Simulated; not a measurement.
# LaIn3 (Pm-3m): equation of state

How stiff is LaIn3 in PBEsol, and what volume does it want? The cell is scaled to several volumes.

Everything below comes from runs of the program. Logs are shortened: lines on timing, memory, paths and dates and some standing lists are left out, and cuts for length are marked.

**1. Starting point**

It takes space group Pm-3m (No. 221, cubic). The conventional cell has a = 4.774 Å, b = 4.774 Å, c = 4.774 Å, α = 90.00°, β = 90.00°, γ = 90.00°. La (site symmetry m-3m) is surrounded by 12 In at 3.38 Å. Around In (site symmetry 4/mmm) lie 4 La at 3.38 Å and 8 In at 3.38 Å.

The cell comes from a database or a generator and needn't be the stable form of this composition.

**2. Single point, PBEsol, 25.57 Å³/atom (volume scaled by 0.94)**

File input.yaml:

```yaml
crystal:
  lattice:
    - [4.6765934444, 0.0, 0.0]
    - [0.0, 4.6765934444, 0.0]
    - [0.0, 0.0, 4.6765934444]
  atoms:
    - { symbol: La, position: [0.0, 0.0, 0.0] }
    - { symbol: In, position: [0.5, 0.5, 0.0] }
    - { symbol: In, position: [0.0, 0.5, 0.5] }
    - { symbol: In, position: [0.5, 0.0, 0.5] }
hamiltonian:
  xc: pbesol
  pseudopotentials: { kind: paw }
kpoints:
  mp_grid: { grid: [6, 6, 6] }
scf:
  occupations: { method: fermi_dirac, width: 0.05 }
output:
  forces: true
  stress: true
  eigenvalues: true
  write_density: true
  write_potential: true
  elf: true
  volumetric_format: npy
```

Potentials or basis: built-in PAW.

The run is started by

```console
$ dft run input.yaml --threads 2 --pin off --max-ram 5632MiB --backend cpu --events-out ev --progress --plain --runs-dir out
```

The log of the run:

```text
Warning: RAYON_NUM_THREADS=2 ignored (pool sized by the plan → 2); use --threads N
Engine: dft, aarch64-unknown-linux-gnu
Pseudopotentials: kind: paw
Pseudopotential: La, paw, valence charge 11, recommended cutoff 420 eV (normal), La.paw
Pseudopotential: In, paw, valence charge 13, recommended cutoff 420 eV (normal), In.paw
Functional definition: PBEsol
  exchange = pbesol_x
  correlation = pbesol_c
Crystal: 4 atoms, lattice volume = 102.280 Å³
Basis set: ecut = 420 eV, 2007 PW (Γ), exchange–correlation on 64×64×64 points (8 copies of the dense FFT grid, shifted against one another)
Bands: 30, of which v1, the nominal top of the filled ones, is band 25 counted from 1 (24 counted from 0)
Symmetry: 48 space group operations
Space group: Pm-3m (ITA 221), of the structure as read, at distance tolerance 4.7e-5 Å
k-points: 20 of 216
Non-local potential: La, projectors of the file, l = 0: 3, l = 1: 2, l = 2: 2, l = 3: 3
Non-local potential: In, projectors of the file, l = 0: 2, l = 1: 2, l = 2: 2, l = 3: 2
PAW form: soft (Blöchl's): semilocal exchange-correlation on the pseudo side does not see the compensation charge
PAW frozen core: La, regenerated for the run's functional, and the local potential with it (the file was generated under x = pbe(κ = 0.804, μ = 0.2195149727645171), c = pbe(β = 0.06672455060314922))
PAW frozen core: In, regenerated for the run's functional, and the local potential with it (the file was generated under x = pbe(κ = 0.804, μ = 0.2195149727645171), c = pbe(β = 0.06672455060314922))
PAW one-centre angular grid: La, 590 points (default); XC on 64 Gauss nodes
PAW one-centre angular grid: In, 590 points (default); XC on 64 Gauss nodes
Initial density: superposition of atomic densities (neutral atoms: chi_scale 0, normalization atom), corrected by the library's trained network
Initial wavefunctions: pseudopotential atomic-orbital guess
Functional: x = pbesol(κ = 0.804, μ = 0.12345679012345678), c = pbesol(β = 0.046)
SCF iter   1: F=—  HF=-22739.622467 eV  |F-HF|=—  |Δ(HF+E_count)|=         —  Δρ=3.52e-3  dr2=1.31e-2  ethr=1.77e-3  ⟨swp⟩=6.0  Hψ=2615  notcnv=0
preconditioner: auto → Kerker (q_TF=auto, 2.422 Å⁻¹)  [metal: Δε(μ)=0.078 eV  Ē_g=13.328 eV  σ=0.050 eV  W_gap=0.37  n_scr=26 (ndim 8)  ℏωp=25.4 eV  f_vac=0.000  D(μ)=1.79/eV (n_scr^D=6)]
SCF iter   2: F=—  HF=-22739.618342 eV  |F-HF|=—  |Δ(HF+E_count)|=   4.13e-3  Δρ=1.60e-3  dr2=3.80e-3  ethr=2.62e-5  ⟨swp⟩=2.5  Hψ=1252  notcnv=0
SCF iter   3: F=—  HF=-22739.617282 eV  |F-HF|=—  |Δ(HF+E_count)|=   1.06e-3  Δρ=5.38e-4  dr2=6.20e-4  ethr=7.61e-6  ⟨swp⟩=2.5  Hψ=1048  notcnv=0
SCF iter   4: F=—  HF=-22739.617085 eV  |F-HF|=—  |Δ(HF+E_count)|=   1.97e-4  Δρ=8.83e-5  dr2=1.01e-5  ethr=1.24e-6  ⟨swp⟩=2.0  Hψ=722  notcnv=0
SCF iter   5: F=—  HF=-22739.617087 eV  |F-HF|=—  |Δ(HF+E_count)|=   2.12e-6  Δρ=2.18e-5  dr2=5.39e-7  ethr=2.03e-8  ⟨swp⟩=2.3  Hψ=842  notcnv=0
SCF iter   6: F=-22739.617087 eV  HF=-22739.617087 eV  |F-HF|=9.86e-10  |Δ(HF+E_count)|=   5.65e-8  Δρ=5.57e-6  dr2=4.40e-8  ethr=2.00e-10  ⟨swp⟩=10.6  Hψ=4614  notcnv=0
SCF 1 converged in 6 iterations: F = -22739.617087 eV  dr2 = 4.40e-8
SCF converged after 6 iterations
Free energy (F): -22739.617087 eV
Harris-Foulkes:  -22739.617087 eV  (|F-HF|=9.86e-10)
Internal energy: -22739.601956 eV  (E = F + TS)
E sigma→0 (E₀):  -22739.609522 eV
Entropy (-TS):   -0.015131 eV (-3.783 meV/atom)
Fermi energy:    11.731308 eV
--- Per-component energies (eV) ---
  E_band       = -37.695908
  E_kinetic    = 924.157057
  E_local      = -3422.034138  (includes V_loc(G=0)·N_el)
  E_nonlocal   = 1198.113700
  E_hartree    = 1339.466520
  E_xc         = -783.012709
  E_vxc        = -452.147983  (∫ρ·V_xc dr)
  E_paw        = -17575.131800  (= ΣΔE_a)
  E_vpaw       = -964.713881  (= ΣTr[D̂ρ^β])
  E_aug_tail   = 0.000074  (compensation charges beyond the density's cutoff)
  E_ewald      = -4422.037877
  E_core_change = 0.877217  (= ΣΔE_core)
  E_smearing   = -0.015131  (= −TS)
  E_closure    = 0.000000  (closes the sum)
  Σ components = -22739.617087   (vs F -22739.617087, Δ=0.00e0)
--- Forces (eV/Å), atoms counted from 1 ---
  atom   1  La    -0.00000000     0.00000000    -0.00000000
  atom   2  In     0.00000000    -0.00000000     0.00000000
  atom   3  In     0.00000000    -0.00000000    -0.00000000
  atom   4  In     0.00000000    -0.00000000     0.00000000
  max |Σ_I F_I| component: 1.08e-28 eV/Å
--- Stress (GPa, compression-positive) ---
        1.182767      -0.000000       0.000000
       -0.000000       1.182767       0.000000
        0.000000       0.000000       1.182767
  P = ⅓ Tr σ = 1.1828 GPa (11.828 kbar)
--- Band table (eV; the first three rows and the last of 20) ---
  k-point 0: bands = ["-20.5273", "-4.3094", "-4.3094", "-4.3094", "-2.7258", "-2.7258", "-2.7258", "-2.7143", "-2.5563", "-2.5563", "-2.4341", "-2.4341", "-2.4341", "-2.3368", "-2.3368", "-2.1947", "-2.1701", "-2.1701", "-2.1701", "3.0905", "8.8322", "8.8322", "10.7471", "10.7471", "10.7471", "13.4727", "13.4727", "13.4727", "14.0836", "14.1820"]
  k-point 1: bands = ["-20.5257", "-4.3807", "-4.3332", "-4.3332", "-2.7180", "-2.6837", "-2.6837", "-2.6789", "-2.5382", "-2.5329", "-2.4418", "-2.4051", "-2.4051", "-2.3511", "-2.3364", "-2.2127", "-2.2075", "-2.2075", "-2.1701", "3.3451", "7.9853", "8.9939", "10.6803", "10.6803", "11.3458", "12.8902", "13.1714", "13.1714", "14.0738", "14.1714"]
  k-point 2: bands = ["-20.5225", "-4.5132", "-4.3779", "-4.3779", "-2.7009", "-2.5969", "-2.5779", "-2.5779", "-2.5034", "-2.4742", "-2.4588", "-2.3972", "-2.3459", "-2.3459", "-2.3370", "-2.3076", "-2.3076", "-2.2587", "-2.1700", "4.0568", "6.5554", "9.4765", "10.4801", "10.4801", "11.6178", "12.5033", "13.0548", "13.0548", "14.0610", "14.1741"]
  k-point 19: bands = ["-20.5123", "-4.4212", "-4.4212", "-4.4212", "-2.6095", "-2.6095", "-2.6095", "-2.6001", "-2.5459", "-2.5459", "-2.5459", "-2.3978", "-2.3978", "-2.3978", "-2.3847", "-2.3847", "-2.1995", "-2.1995", "-2.1995", "6.8425", "6.8425", "6.8425", "8.3199", "10.5561", "10.5561", "10.5561", "14.0135", "14.0135", "14.0135", "14.0876"]
```

Wall time 2.4 s (2 threads of Arm Neoverse V2, shared host); peak memory 0.4 GiB.

Results:

```
Free energy            : -22739.6171 eV
Pressure               : 1.2 GPa
Band gap on the k mesh : none (metal or under the smearing width)
```

Caveat: the PAW data sets come from PBE, with cores solved anew for the run's functional, which leaves a small shift of forces and pressure.

**3. Single point, PBEsol, 26.11 Å³/atom (volume scaled by 0.96)**

input.yaml: that of step 2 with these lines changed.

```diff
@@ -2,5 +2,5 @@
   lattice:
-    - [4.6765934444, 0.0, 0.0]
-    - [0.0, 4.6765934444, 0.0]
-    - [0.0, 0.0, 4.6765934444]
+    - [4.7095282861, 0.0, 0.0]
+    - [0.0, 4.7095282861, 0.0]
+    - [0.0, 0.0, 4.7095282861]
   atoms:
@@ -21,5 +21 @@
   eigenvalues: true
-  write_density: true
-  write_potential: true
-  elf: true
-  volumetric_format: npy
```

Potentials or basis: built-in PAW.

The run is started by

```console
$ dft run input.yaml --threads 2 --pin off --max-ram 5632MiB --backend cpu --events-out ev --progress --plain --runs-dir out
```

Wall time 1.9 s (2 threads of Arm Neoverse V2, shared host); peak memory 0.39 GiB.

The run converged. Its results:

```
Free energy            : -22739.6244 eV
Pressure               : -0.1 GPa
Band gap on the k mesh : none (metal or under the smearing width)
```

Caveat: the PAW data sets come from PBE, with cores solved anew for the run's functional, which leaves a small shift of forces and pressure.

**4. Single point, PBEsol, 26.66 Å³/atom (volume scaled by 0.98)**

input.yaml: that of step 3 with these lines changed.

```diff
@@ -2,5 +2,5 @@
   lattice:
-    - [4.7095282861, 0.0, 0.0]
-    - [0.0, 4.7095282861, 0.0]
-    - [0.0, 0.0, 4.7095282861]
+    - [4.7420088179, 0.0, 0.0]
+    - [0.0, 4.7420088179, 0.0]
+    - [0.0, 0.0, 4.7420088179]
   atoms:
```

The run is started by

```console
$ dft run input.yaml --threads 2 --pin off --max-ram 5632MiB --backend cpu --events-out ev --progress --plain --runs-dir out
```

Wall time 1.9 s (2 threads of Arm Neoverse V2, shared host); peak memory 0.39 GiB.

Results (log left out):

```
Free energy            : -22739.6155 eV
Pressure               : -1.2 GPa
Band gap on the k mesh : none (metal or under the smearing width)
```

Caveat: the PAW data sets come from PBE, with cores solved anew for the run's functional, which leaves a small shift of forces and pressure.

**5. Single point, PBEsol, 27.20 Å³/atom**

input.yaml: that of step 4 with these lines changed.

```diff
@@ -2,5 +2,5 @@
   lattice:
-    - [4.7420088179, 0.0, 0.0]
-    - [0.0, 4.7420088179, 0.0]
-    - [0.0, 0.0, 4.7420088179]
+    - [4.77405039, 0.0, 0.0]
+    - [0.0, 4.77405039, 0.0]
+    - [0.0, 0.0, 4.77405039]
   atoms:
```

The run is started by

```console
$ dft run input.yaml --threads 2 --pin off --max-ram 5632MiB --backend cpu --events-out ev --progress --plain --runs-dir out
```

It took 1.9 s on 2 threads of Arm Neoverse V2, shared host; peak memory 0.39 GiB.

It converged, with:

```yaml
Free_energy: -22739.5921 eV
Pressure: -2.2 GPa
Band_gap_on_the_k_mesh: none (metal or under the smearing width)
```

Caveat: the PAW data sets come from PBE, with cores solved anew for the run's functional, which leaves a small shift of forces and pressure.

**6. Single point, PBEsol, 27.75 Å³/atom (volume scaled by 1.02)**

input.yaml: that of step 5 with these lines changed.

```diff
@@ -2,5 +2,5 @@
   lattice:
-    - [4.77405039, 0.0, 0.0]
-    - [0.0, 4.77405039, 0.0]
-    - [0.0, 0.0, 4.77405039]
+    - [4.8056675392, 0.0, 0.0]
+    - [0.0, 4.8056675392, 0.0]
+    - [0.0, 0.0, 4.8056675392]
   atoms:
@@ -21 +21,5 @@
   eigenvalues: true
+  write_density: true
+  write_potential: true
+  elf: true
+  volumetric_format: npy
```

Potentials or basis: built-in PAW.

The run is started by

```console
$ dft run input.yaml --threads 2 --pin off --max-ram 5632MiB --backend cpu --events-out ev --progress --plain --runs-dir out
```

Wall time 3 s (2 threads of Arm Neoverse V2, shared host); peak memory 0.41 GiB.

The run converged. Its results:

```yaml
Free_energy: -22739.5560 eV
Pressure: -3.1 GPa
Band_gap_on_the_k_mesh: none (metal or under the smearing width)
```

Caveat: the PAW data sets come from PBE, with cores solved anew for the run's functional, which leaves a small shift of forces and pressure.

**7. Single point, PBEsol, 28.29 Å³/atom (volume scaled by 1.04)**

input.yaml: that of step 6 with these lines changed.

```diff
@@ -2,5 +2,5 @@
   lattice:
-    - [4.8056675392, 0.0, 0.0]
-    - [0.0, 4.8056675392, 0.0]
-    - [0.0, 0.0, 4.8056675392]
+    - [4.8368740469, 0.0, 0.0]
+    - [0.0, 4.8368740469, 0.0]
+    - [0.0, 0.0, 4.8368740469]
   atoms:
@@ -21,5 +21 @@
   eigenvalues: true
-  write_density: true
-  write_potential: true
-  elf: true
-  volumetric_format: npy
```

The run is started by

```console
$ dft run input.yaml --threads 2 --pin off --max-ram 5632MiB --backend cpu --events-out ev --progress --plain --runs-dir out
```

Wall time 2.4 s (2 threads of Arm Neoverse V2, shared host); peak memory 0.4 GiB.

Results (log left out):

```yaml
Free_energy: -22739.5084 eV
Pressure: -3.9 GPa
Band_gap_on_the_k_mesh: none (metal or under the smearing width)
```

Caveat: the PAW data sets come from PBE, with cores solved anew for the run's functional, which leaves a small shift of forces and pressure.

**8. Single point, PBEsol, 28.83 Å³/atom (volume scaled by 1.06)**

input.yaml: that of step 7 with these lines changed.

```diff
@@ -2,5 +2,5 @@
   lattice:
-    - [4.8368740469, 0.0, 0.0]
-    - [0.0, 4.8368740469, 0.0]
-    - [0.0, 0.0, 4.8368740469]
+    - [4.8676829925, 0.0, 0.0]
+    - [0.0, 4.8676829925, 0.0]
+    - [0.0, 0.0, 4.8676829925]
   atoms:
@@ -21 +21,5 @@
   eigenvalues: true
+  write_density: true
+  write_potential: true
+  elf: true
+  volumetric_format: npy
```

The run is started by

```console
$ dft run input.yaml --threads 2 --pin off --max-ram 5632MiB --backend cpu --events-out ev --progress --plain --runs-dir out
```

Wall time 3.1 s (2 threads of Arm Neoverse V2, shared host); peak memory 0.41 GiB.

Results (log left out):

| Item | Value |
| --- | --- |
| Free energy | -22739.4507 eV |
| Pressure | -4.6 GPa |
| Band gap on the k mesh | none (metal or under the smearing width) |

Caveat: the PAW data sets come from PBE, with cores solved anew for the run's functional, which leaves a small shift of forces and pressure.

**9. Equation of state, PBEsol**

Potentials or basis: built-in PAW.

No new run: the results of the series are fitted here.

What came out:

| Quantity | Value |
| --- | --- |
| Equilibrium volume | 26.08 Å³/atom |
| Bulk modulus | 58 GPa |
| Pressure derivative of the bulk modulus | 4.6 |

Energy against volume, from the lowest point:
| volume (Å³/atom) | energy (meV/atom) |
| --- | --- |
| 25.570 | 1.83 |
| 26.114 | 0.00 |
| 26.658 | 2.23 |
| 27.202 | 8.06 |
| 27.746 | 17.10 |
| 28.290 | 29.00 |
| 28.834 | 43.43 |

The run has no spin-orbit coupling, so splittings on La are missing.
